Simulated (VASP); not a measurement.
Input of a VASP 6.6.1 run:

The input INCAR:

```
SYSTEM = Te2Pd
PREC     = Accurate       ! precision mode
ENCUT    = 520            ! plane-wave cutoff, eV
EDIFF    = 1E-7           ! SCF threshold, eV
ISMEAR   = 0              ! smearing method
SIGMA    = 1.0            ! smearing width, eV
LREAL    = .False.        ! projectors in reciprocal space
LASPH    = .True.         ! aspherical terms in the spheres
NELM     = 100            ! most SCF steps
ALGO     = Normal         ! electronic algorithm
ISIF     = 4              ! what is computed and relaxed
LWAVE    = .False.        ! write WAVECAR
LCHARG   = .False.        ! write CHGCAR
GGA      = PS             ! functional
IVDW     = 12             ! dispersion correction
IBRION   = 2              ! ionic algorithm
NSW      = 80             ! ionic steps
EDIFFG   = -0.002         ! ionic threshold
```

Contents of KPOINTS:

```
Automatic mesh
0
Gamma
  9 9 6
  0 0 0
```

POSCAR

```
Te2Pd                                   
1.0
    4.1033124276      0.0000000000      0.0000000000
   -2.0516562138      3.5535727996      0.0000000000
    0.0000000000      0.0000000000      5.1582690828
  Te              Pd            
     2     1
Direct
     0.3333333300000021    0.6666666699999979    0.2745441033102125
     0.6666666699999979    0.3333333300000021    0.7254558966897875
     0.0000000000000000    0.0000000000000000    0.0000000000000000
```

Potentials or basis: VASP PAW PBE potentials, release 64 (Te, Pd).

Launch:

```console
$ cat potpaw_PBE.64/Te/POTCAR potpaw_PBE.64/Pd/POTCAR > POTCAR
$ mpirun -np 1 vasp_std > vasp.out
```

Task: Predict the dispersion energy per atom.

Result: -0.483 eV.

Task: Estimate the band gap on the k mesh.

Result: None (metal or under the smearing width).

Step by step:
```
step  energy change (eV)  largest force (eV/Å)  pressure (GPa)  volume (Å³)
   1              0.0000                0.4311           -6.97        75.21
   2             -0.0173                0.2875           -6.50        75.21
   3             -0.0310                0.0252           -5.44        75.21
   4             -0.0312                0.0011           -5.33        75.21
```

Caveat: the PAW data sets were made with another functional, which shifts forces and pressure a little; pairwise dispersion overbinds metals, which lowers pressure and volume. Spin-orbit coupling is left out, which matters for the levels of Te.

The PBEsol+D3(BJ) cell relaxation behind this (3 atoms in its input) took 5.5 min of wall time on one MPI rank of AMD EPYC 7R13 (Zen 3). The host was shared, so the time is rough.
